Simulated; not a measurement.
## Ta2Si: a fit and a missing row

Ta2Si, I4/mcm, a = 6.193 Å, c = 5.083 Å. The structure is a Materials Project entry; whether it is the stable form wasn't checked. The program: PBE, PAW, 420 eV, Γ-centred 10×10×10 mesh on 6 atoms, Gaussian smearing 0.10 eV; no spin polarisation. Shape and atoms are relaxed at each volume; pressure is positive in compression.

| V (Å³/atom) | P (GPa) |
| --- | --- |
| 14.781 | 24.52 |
| 15.268 | 15.08 |
| 15.755 | 6.96 |
| 16.242 | 0.00 |
| 16.730 | ? |
| 17.217 | -11.08 |

Problem. Take V0 = 16.242 Å³/atom, fit the third-order Birch–Murnaghan form to the other rows, and predict the missing pressure.

Solution. With the Eulerian strain f = ½[(V0/V)^(2/3) − 1] and y = P/[3f(1 + 2f)^(5/2)], the form is the line y = B0 + 1.5 B0 (B0′ − 4) f. Rows (f, y): 0.03243, 215.4; 0.02104, 215.5; 0.01025, 215.1; -0.01906, 213.5. Means f = 0.01116, y = 214.88; Σ(Δf)² = 0.001464, ΣΔfΔy = 0.05869; the slope is their ratio. y = 214.4 + 40.09 f GPa, so B0 = 214.4 GPa and B0′ = 4 + 2 × (40.09)/(3 × 214.4) = 4.12. At V = 16.730, f = -0.00977, y = 214.01 and P = -5.97 GPa. The run gave -5.97 GPa, the same to the digits shown.

Spin–orbit coupling is left out, which can shift energies with elements as heavy as these.

Wall-clock times with 6 atoms in the input, where recorded: PBE cell relaxation, 77 s on 2 threads of Arm Neoverse V1; PBE fixed-volume relaxation (5 runs), 2.3 to 2.6 min each on one thread of AMD EPYC 7571. The times give a sense of scale, and aren't a controlled comparison. The hosts were shared, and the program was a development build.
